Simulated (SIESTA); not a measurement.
The system is Mn.

```
Mn
1.0
     2.48365    0.00000    0.00000
    -1.24182    2.15090    0.00000
     0.00000    0.00000    4.02620
Mn
2
Direct
  0.33333 0.66667 0.25000
  0.66667 0.33333 0.75000
```

This isn't the form of Mn at room conditions, which is a 58-atom cubic cell.

Base run:

- Program: SIESTA 5.4.2
- Functional: PBE
- Potentials or basis: PseudoDojo 0.4 standard (PBE files)
- Basis: DZP (energy shift 0.003 Ry; two zetas on semicore shells)
- Grid cutoff: 800 Ry
- Energy shift: 0.003 Ry
- k mesh: 12 × 12 × 7
- Occupations: fermi-dirac, width 0.05 eV
- Spin: collinear spin, ferromagnetic start
- Starting moments: [4.0, 4.0] μB
- Fixed moment: 2 μB

Its results: pressure 6.6 GPa; site moments Mn +1.00 μB.

Question: The run is repeated on the same cell with these changes: fixed moment from 2 μB to 8 μB. What comes out?

Answer: Pressure 105.3 GPa; site moments Mn +4.00 μB.

Caveats: short orbitals over semicore shells can move pressures by several GPa; the basis of atomic orbitals isn't converged, which shifts pressures, moduli and gaps; the total moment is fixed, so each spin has its own Fermi level; the moment is held away from its start (some runs); the pressure on the cell as given is tens of GPa (some runs).

Of two timed runs behind this (PBE single point; inputs of 2 atoms), the shorter took 77 s of wall time and the longer 1.7 min, on one thread of AMD EPYC 9R45 (Zen 5). The hosts were shared with other jobs.
